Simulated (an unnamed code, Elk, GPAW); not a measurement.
Fitting the PBEsol energy curve of CuAl

Space group Pm-3m (No. 221). a = 2.998 Å, b = 2.998 Å, c = 2.998 Å, α = 90.00°, β = 90.00°, γ = 90.00°
| atom | site | symmetry | x | y | z |
| --- | --- | --- | --- | --- | --- |
| Cu | 1b | m-3m | 0.5000 | 0.5000 | 0.5000 |
| Al | 1a | m-3m | 0.0000 | 0.0000 | 0.0000 |

The cell comes from a database or a generator and needn't be the stable form of this composition.

The cell was scaled at fixed shape and fractions and run with Elk, all-electron APW+lo, large basis; PBEsol, k mesh 9 × 9 × 9 on the cell of 2 atoms, fermi-dirac occupations of 0.05 eV, no spin polarisation, no spin-orbit coupling. Energies are those that the program minimises, any entropy of the smearing included. For a metal such a mesh isn't converged to the digits shown.

```tsv
V (Å³/atom)	energy over the lowest row (meV/atom)
12.6584	2.36
12.9277	0.00
13.1971	2.09
13.4664	?
13.7357	17.64
14.0051	30.25
14.2744	45.62
```

Fit the third-order Birch-Murnaghan form, give V0, B0 and B′, and predict the energy left open.

With y = (V0/V)^(2/3), E = E0 + (9 V0 B0/16) [(y - 1)³ B′ + (y - 1)² (6 - 4y)]. Least squares through the rows shown give V0 = 12.9305 Å³/atom, E0 = 0.00 meV, B0 = 126.6 GPa (1 eV/Å³ = 160.218 GPa) and B′ = 4.78, with a largest miss of 0.01 meV. At V = 13.4664 the form with these constants gives 8.11 meV; the run gave 8.12 meV an atom. Other set-ups at this level, from all their volumes (Å³/atom, GPa): GPAW, PAW data sets generated for this functional: V0 13.037, B0 124.6; the unnamed code, all-electron LAPW, scalar-relativistic: V0 12.928, B0 126.7.

Wall times with 2 atoms in the input: PBEsol equation of state in the unnamed code, 42 s on one thread of Arm Neoverse V2. The times give a sense of scale. The hosts were shared with other jobs. The unnamed code was a development build.
